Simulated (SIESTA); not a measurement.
BaF2:

```xyz
6
Lattice="4.4554 0.0000 0.0000 -2.2277 3.8585 0.0000 0.0000 0.0000 6.2167" Properties=species:S:1:pos:R:3 pbc="T T T"
Ba    2.2277    1.2862    4.6625
Ba    0.0000    2.5723    1.5542
F     0.0000    2.5723    4.6625
F     2.2277    1.2862    1.5542
F     0.0000    0.0000    0.0000
F     0.0000    0.0000    3.1083
```

The cell comes from a database or a generator and needn't be the stable form of this composition.

Base run:

```yaml
Program: SIESTA 5.4.2
Functional: PBEsol
Potentials_or_basis: PseudoDojo 0.4 standard (PBEsol files)
Basis: DZP (energy shift 0.003 Ry; two zetas on semicore shells; d shell added on Ba)
Grid_cutoff: 800 Ry
Energy_shift: 0.003 Ry
k_mesh: 7 × 7 × 5
Occupations: fermi-dirac, width 0.05 eV
Spin: no spin polarisation
```

Its results: band gap on the k mesh 5.61 eV, direct; pressure -4.4 GPa.

Problem. The run is repeated on the same cell with these changes: functional from PBEsol to LDA; potentials or basis from PseudoDojo 0.4 standard (PBEsol files) to PseudoDojo 0.4 standard (LDA files). What comes out?

Solution. Band gap on the k mesh 5.50 eV, direct; pressure -7.7 GPa.

Caveats: this set's barium file shifts pressures by up to 1 GPa against other sets; spin-orbit coupling is left out, which moves the levels of the heavy elements; the basis of atomic orbitals isn't converged, which shifts pressures, moduli and gaps.

Wall-clock times with 6 atoms in the input: LDA band structure, 63 s; PBEsol band structure, 67 s. They ran on one thread of Intel Xeon 6975P-C (Granite Rapids). Launch command of the longer: `siesta < BaF2.fdf > BaF2.out 2>&1`. Each time covers all that its run computed. The hosts were shared with other jobs.
